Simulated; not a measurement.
**Run, KCuSe**

input.yaml

```yaml
crystal:
  lattice:
    - [4.17905243, 0.0, 0.0]
    - [-2.08952622, 3.61916938, 0.0]
    - [0.0, 0.0, 9.53783737]
  atoms:
    - { symbol: Se, position: [0.3333, 0.6667, 0.25] }
    - { symbol: Se, position: [0.6666, 0.3333, 0.75] }
    - { symbol: K, position: [0.0, 0.0, 0.0] }
    - { symbol: K, position: [0.0, 0.0, 0.5] }
    - { symbol: Cu, position: [0.3333, 0.6667, 0.75] }
    - { symbol: Cu, position: [0.6666, 0.3333, 0.25] }
  symmetry: { tolerance: 0.0003 }
kpoints:
  mp_grid: { grid: [7, 7, 3], shift: [0, 0, 0] }
  band_path:
    path:
      - [0.0, 0.0, 0.0]
      - [0.4999998, 2.6e-07, 0.0]
      - [0.3333332, 0.33333373, 0.0]
      - [0.0, 0.0, 0.0]
      - [0.0, 0.0, 0.5]
      - [0.4999998, 2.6e-07, 0.5]
      - [0.3333332, 0.33333373, 0.5]
      - [0.0, 0.0, 0.5]
      - [0.4999998, 2.6e-07, 0.5]
      - [0.4999998, 2.6e-07, 0.0]
      - [0.3333332, 0.33333373, 0.5]
    npoints: 6
magnetization:
  spin_polarized: false
scf:
  occupations: { method: fermi_dirac, width: 0.0173 }
  lower_state_search: "off"
  max_iter: 200
hamiltonian:
  pseudopotentials: { kind: paw }
  xc: pbe
basis:
  ecutwfc: 420
  fft_grid_basis: typed
output:
  forces: true
  stress: true
  eigenvalues: true
  bader: true
  populations: true
  elf: true
  write_potential: true
  volumetric_format: npy
  dos:
    e_range: [-12, 8]
    de: 0.05
    projected: { site_lists: { Cu: [Cu], K: [K], Se: [Se] } }
checkpoint:
  read: saved_state
```

The saved state is an earlier solution for the same cell, perhaps on another mesh. 

Excerpt of what it printed:

```
SCF iter   1: F=—  Δρ=5.87e-4  dr2=3.64e-4
SCF iter   2: F=—  Δρ=4.28e-4  dr2=1.48e-4
SCF iter   3: F=—  Δρ=3.57e-4  dr2=1.28e-4
SCF iter   4: F=—  Δρ=8.70e-5  dr2=6.40e-6
SCF iter   5: F=—  Δρ=1.01e-5  dr2=1.06e-7
SCF iter   6: F=-27268.1578 eV  Δρ=6.49e-6  dr2=4.50e-8
Free energy (F): -27268.1578 eV
Harris-Foulkes:  -27268.1578 eV  (|F-HF|=3.92e-8)
Internal energy: -27268.1578 eV  (E = F + TS)
E sigma→0 (E₀):  -27268.1578 eV
Entropy (-TS):    0.0000 eV (-0.001 meV/atom)
Fermi energy:    8.1864 eV
--- Stress (GPa, compression-positive) ---
        1.0283       0.0000       0.0000
        0.0000       1.0283       0.0000
        0.0000       0.0000       1.6433
  P = ⅓ Tr σ = 1.2333 GPa (12.333 kbar)
--- Löwdin populations: 6 sites ---
  site symbol       q [e]
     0     Se     16.9029
     1     Se     16.9029
     2      K      8.3119
     3      K      8.3119
     4     Cu     18.5806
     5     Cu     18.5806
  spilling = 0.0046 (of n_electrons = 88.0000)
--- Bader charges: 6 sites ---
  site symbol  charge [e]  shift [e]
     0     Se     -0.9170     0.0015
     1     Se     -0.9170     0.0015
     2      K      0.7592     0.0000
     3      K      0.7592     0.0000
     4     Cu      0.1578     0.0015
     5     Cu      0.1578     0.0015
```

Absolute energies hang on the potentials; compare differences alone.

Origin: a database entry at a rescaled volume.

Time and hardware: the run behind this (6 atoms in its input) needed 96 s of wall time on one thread (processor not recorded). The program was a development build.
